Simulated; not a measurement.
Input and command of a calculation (plane waves; scalar-relativistic PAW potentials unless the input names others):

```yaml
crystal:
  lattice:
    - [-3.7097337092, -3.7097337092, 4.5711314382]
    - [-3.7097337092, 3.7097337092, -4.5711314382]
    - [3.7097337092, -3.7097337092, -4.5711314382]
  atoms:
    - { symbol: H, position: [-0.1807221142, -0.0670337329, -0.0670337329] }
    - { symbol: H, position: [0.5, 0.6136883813, -0.0670337329] }
    - { symbol: H, position: [0.0, 0.5594006583, 0.0594006583] }
    - { symbol: H, position: [0.5, -0.0670337329, 0.6136883813] }
    - { symbol: H, position: [0.0, 0.0594006583, 0.5594006583] }
    - { symbol: H, position: [0.5, 0.4989600243, 0.4989600243] }
    - { symbol: H, position: [0.1807221142, 0.6136883813, 0.6136883813] }
    - { symbol: H, position: [0.5, 0.4166793164, 0.4166793164] }
    - { symbol: H, position: [0.0347524103, 0.5454072179, 0.5454072179] }
    - { symbol: H, position: [0.5, 1.0106548076, 0.5454072179] }
    - { symbol: H, position: [0.0, 0.9773107215, 0.4773107215] }
    - { symbol: H, position: [0.5, 0.5454072179, 1.0106548076] }
    - { symbol: H, position: [0.0, 0.4773107215, 0.9773107215] }
    - { symbol: H, position: [0.5, 0.7644501179, 0.7644501179] }
    - { symbol: H, position: [-0.0347524103, 1.0106548076, 1.0106548076] }
basis:
  ecutwfc: 420
kpoints:
  mp_grid: { grid: [4, 4, 4] }
hamiltonian:
  xc: pbe
scf:
  occupations: { method: tetrahedron_uncorrected }
  initial_density: { chi_scale: 0.1 }
output:
  forces: true
  eigenvalues: true
  stress: true
```

```bash
dft run input.yaml --threads 4 --pin off --max-ram 9216MiB --backend cpu --events-out ev --progress --plain --runs-dir out
```

Abridged log:
```
Basis set: ecut = 420 eV, 4975 PW (Γ), exchange–correlation on 96×96×96 points (8 copies of the dense FFT grid, shifted against one another)
Bands: 23, of which v1, the nominal top of the filled ones, is band 8 counted from 1 (7 counted from 0)
Symmetry: 8 space group operations
k-points: 13 of 64 (time reversal used)
SCF iter   1: F=—  HF=-238.923798 eV  |F-HF|=—  |Δ(HF+E_count)|=         —  Δρ=7.02e-2  dr2=9.86e0  ethr=3.10e-3  ⟨swp⟩=6.3  Hψ=1705  notcnv=0  defer=5
SCF iter   2: F=—  HF=-236.248535 eV  |F-HF|=—  |Δ(HF+E_count)|=    2.68e0  Δρ=3.53e-2  dr2=2.92e0  ethr=3.10e-3  ⟨swp⟩=2.4  Hψ=578  notcnv=0  defer=110
SCF iter   3: F=—  HF=-234.977418 eV  |F-HF|=—  |Δ(HF+E_count)|=    1.27e0  Δρ=5.21e-3  dr2=7.76e-2  ethr=3.10e-3  ⟨swp⟩=2.4  Hψ=544  notcnv=0  defer=107
SCF iter   4: F=—  HF=-235.031806 eV  |F-HF|=—  |Δ(HF+E_count)|=   5.44e-2  Δρ=2.05e-3  dr2=1.52e-2  ethr=5.18e-4  ⟨swp⟩=2.3  Hψ=525  notcnv=0  defer=107
SCF iter   5: F=—  HF=-235.035273 eV  |F-HF|=—  |Δ(HF+E_count)|=   3.47e-3  Δρ=6.76e-4  dr2=2.69e-3  ethr=1.02e-4  ⟨swp⟩=2.2  Hψ=375  notcnv=0  defer=107
SCF iter   6: F=—  HF=-235.038230 eV  |F-HF|=—  |Δ(HF+E_count)|=   2.96e-3  Δρ=1.76e-4  dr2=3.69e-4  ethr=1.79e-5  ⟨swp⟩=4.0  Hψ=451  notcnv=0  defer=107
SCF iter   7: F=—  HF=-235.038822 eV  |F-HF|=—  |Δ(HF+E_count)|=   5.92e-4  Δρ=4.57e-5  dr2=2.11e-5  ethr=2.46e-6  ⟨swp⟩=3.6  Hψ=448  notcnv=0  defer=107
SCF iter   8: F=—  HF=-235.038802 eV  |F-HF|=—  |Δ(HF+E_count)|=   1.98e-5  Δρ=1.40e-5  dr2=2.36e-6  ethr=1.41e-7  ⟨swp⟩=3.1  Hψ=556  notcnv=0  defer=107
SCF iter   9: F=—  HF=-235.038802 eV  |F-HF|=—  |Δ(HF+E_count)|=   4.53e-7  Δρ=5.13e-6  dr2=2.03e-7  ethr=1.57e-8  ⟨swp⟩=3.6  Hψ=391  notcnv=0  defer=107
SCF iter  10: F=-235.038801 eV  HF=-235.038802 eV  |F-HF|=3.67e-8  |Δ(HF+E_count)|=   2.55e-9  Δρ=1.31e-6  dr2=1.36e-8  ethr=6.67e-10  ⟨swp⟩=8.6  Hψ=1452  notcnv=0
SCF 1 converged in 10 iterations: F = -235.038801 eV  dr2 = 1.36e-8
SCF converged after 10 iterations
Free energy (F): -235.038801 eV
Harris-Foulkes:  -235.038802 eV  (|F-HF|=3.67e-8)
Internal energy: -235.038801 eV  (E = F + TS)
E sigma→0 (E₀):  -235.038801 eV
Fermi energy:    -4.628950 eV
--- Forces (eV/Å), atoms counted from 1 ---
  atom   1  H     -0.00051398    -0.00051398     0.00251493
  atom   2  H      0.00051398    -0.00051398     0.00251493
  atom   3  H      0.00000000     0.00000000    -0.00137992
  atom   4  H     -0.00051398     0.00051398     0.00251493
  atom   5  H      0.00000000     0.00000000    -0.00137992
  atom   6  H      0.00000000     0.00000000     0.00268393
  atom   7  H      0.00051398     0.00051398     0.00251493
  atom   8  H      0.00000000     0.00000000    -0.00326172
  atom   9  H     -0.00180415    -0.00180415    -0.00060071
  atom  10  H      0.00180415    -0.00180415    -0.00060071
  atom  11  H      0.00000000     0.00000000    -0.00291973
  atom  12  H     -0.00180415     0.00180415    -0.00060071
  atom  13  H      0.00000000     0.00000000    -0.00291973
  atom  14  H      0.00000000     0.00000000     0.00162797
  atom  15  H      0.00180415     0.00180415    -0.00060071
--- Stress (GPa, compression-positive) ---
       -0.071541       0.000000       0.000000
        0.000000      -0.071541       0.000000
        0.000000       0.000000      -0.009152
  P = ⅓ Tr σ = -0.0507 GPa (-0.507 kbar)
```

Apart from outputs, empty bands and the relaxation, which only the reference makes, the input differs from a reference run on usual settings in scf.initial_density.chi_scale: not typed → 0.1; scf.occupations.width: 0.05 → not typed; scf.occupations.method: "gaussian" → "tetrahedron_uncorrected". The reference, at the same geometry, ended its own course with pressure -0.04 GPa, largest force 0.006 eV/Å, no gap on the mesh. This run converged in 10 SCF iterations with an energy at zero smearing 0.47 meV/atom above the reference's, pressure -0.05 GPa, largest force 0.003 eV/Å, no gap on the mesh.

Time: 1.4 s on 4 threads of Intel(R) Xeon(R) Platinum 8488C (Sapphire Rapids) (shared host), peak memory 0.46 GiB.